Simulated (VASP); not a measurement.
GeI2:

```
CELL_PARAMETERS angstrom
4.26313 0.00000 0.00000
-2.13156 3.69198 0.00000
0.00000 0.00000 21.80162
ATOMIC_POSITIONS crystal
I 0.66667 0.33333 0.41148
I 0.33333 0.66667 0.58852
I 0.66667 0.33333 0.92016
I 0.33333 0.66667 0.07984
I 0.00000 0.00000 0.74844
I 0.00000 0.00000 0.25156
Ge 0.66667 0.33333 0.66844
Ge 0.33333 0.66667 0.33156
Ge 0.00000 0.00000 0.00000
```

The cell comes from a database or a generator and needn't be the stable form of this composition.

| Property | Result |
| --- | --- |
| Program | VASP 6.6.1 |
| Task | single point |
| Functional | PBE |
| Potentials or basis | VASP PAW PBE potentials, release 64 (I, Ge_d) |
| Cutoff | 520 eV |
| k mesh | 7 × 7 × 2 |
| Occupations | fermi-dirac, width 0.05 eV |
| Spin | no spin polarisation |

On this cell: pressure 0.6 GPa; largest force 0.056 eV/Å; band gap on the k mesh 2.00 eV.

The same run follows on a disturbed copy (atoms moved at random, drawn with an rms of 0.05 Å):

```
I Ge
1.0
     4.26313    0.00000    0.00000
    -2.13156    3.69198    0.00000
     0.00000    0.00000   21.80162
I Ge
6 3
Direct
  0.66330 0.32351 0.41217
  0.31793 0.66314 0.58855
  0.66530 0.34164 0.91697
  0.33128 0.66473 0.07873
  0.99751 0.01179 0.74766
  0.01484 0.00552 0.25327
  0.66620 0.33631 0.66730
  0.33505 0.66864 0.32976
  0.99959 0.99232 0.99929
```

Problem. What changes?

Solution. The energy moves by +3.5 meV/atom; pressure 0.6 GPa; largest force 0.433 eV/Å; band gap on the k mesh 1.96 eV.

Forces in eV/Å, atoms in the order of the input:
```
I    0.053  0.088 -0.105
I    0.063  0.087 -0.152
I    0.033 -0.068  0.149
I   -0.009  0.034  0.076
I   -0.016 -0.087  0.024
I   -0.094 -0.083 -0.319
Ge  -0.046  0.000  0.108
Ge   0.039 -0.005  0.431
Ge  -0.023  0.034 -0.212
```

Stress tensor (GPa, compression positive):
```
 0.63 -0.02  0.02
-0.02  0.70  0.08
 0.02  0.08  0.60
```

Caveats: spin-orbit coupling is left out, which moves the levels of the heavy elements; an odd mesh through Γ misses points on the zone boundary, where band edges often lie; this functional lacks dispersion, which binds the layers, so the pressure and a relaxed spacing across them are unreliable (some runs).

Cost: of two timed runs behind this (PBE single point; inputs of 9 atoms), the shorter needed 2.7 min of wall time and the longer 7.9 min, on one MPI rank of Intel Xeon 6975P-C (Granite Rapids). Launch command: `mpirun -np 1 vasp_std > vasp.out`. The hosts were shared with other jobs.
